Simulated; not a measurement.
Crystal: CuS.

```xyz
2
Lattice="0.0000 2.4399 2.4399 2.4399 0.0000 2.4399 2.4399 2.4399 0.0000" Properties=species:S:1:pos:R:3 pbc="T T T"
Cu    0.0000    0.0000    0.0000
S     2.4399    2.4399    2.4399
```

Measurements of this composition are mostly on another form, of space group No. 194.

* Program: an electronic-structure code
* Task: relaxation of cell and atoms
* Functional: PBEsol
* Potentials or basis: all-electron LAPW, scalar-relativistic
* Basis error allowed: 0.001 eV/atom
* k mesh: 9 × 9 × 9
* Occupations: fermi-dirac, width 0.05 eV
* Spin: no spin polarisation

At the start: volume 14.53 Å³/atom.

Question: How do energy, volume and symmetry change on relaxing?

Answer: Over 5 steps the energy falls by 11.7 meV/atom and the volume is 13.85 Å³/atom (-4.6 %); space group Fm-3m (No. 225, to 0.05 Å).

The path:
```tsv
step	energy change (eV)	largest force (eV/Å)	volume (Å³)
1	0.0000	0.0000	29.05
2	-0.0195	0.0000	28.23
3	-0.0233	0.0000	27.65
4	-0.0233	0.0000	27.70
5	-0.0233	0.0000	27.70
```

Final structure:
```cif
data_structure
_symmetry_space_group_name_H-M 'P 1'
_symmetry_Int_Tables_number 1
_cell_length_a 3.3962
_cell_length_b 3.3962
_cell_length_c 3.3962
_cell_angle_alpha 60.000
_cell_angle_beta 60.000
_cell_angle_gamma 60.000
_cell_volume 27.70
loop_
_atom_site_label
_atom_site_type_symbol
_atom_site_fract_x
_atom_site_fract_y
_atom_site_fract_z
_atom_site_occupancy
Cu1 Cu 0.00000 0.00000 0.00000 1
S1 S 0.50000 0.50000 0.50000 1
```

Caveat: the run has no spin polarisation.

Run time: the PBEsol cell relaxation behind this (2 atoms in its input) needed 23 s (wall time) on one thread of Arm Neoverse V2, with a peak memory of 0.29 GiB. Command: `dft run input.yaml --threads 1 --pin off --max-ram 3072MiB --backend cpu --events-out ev --progress --plain --runs-dir out`. The host was shared with other jobs. The program was a development build.
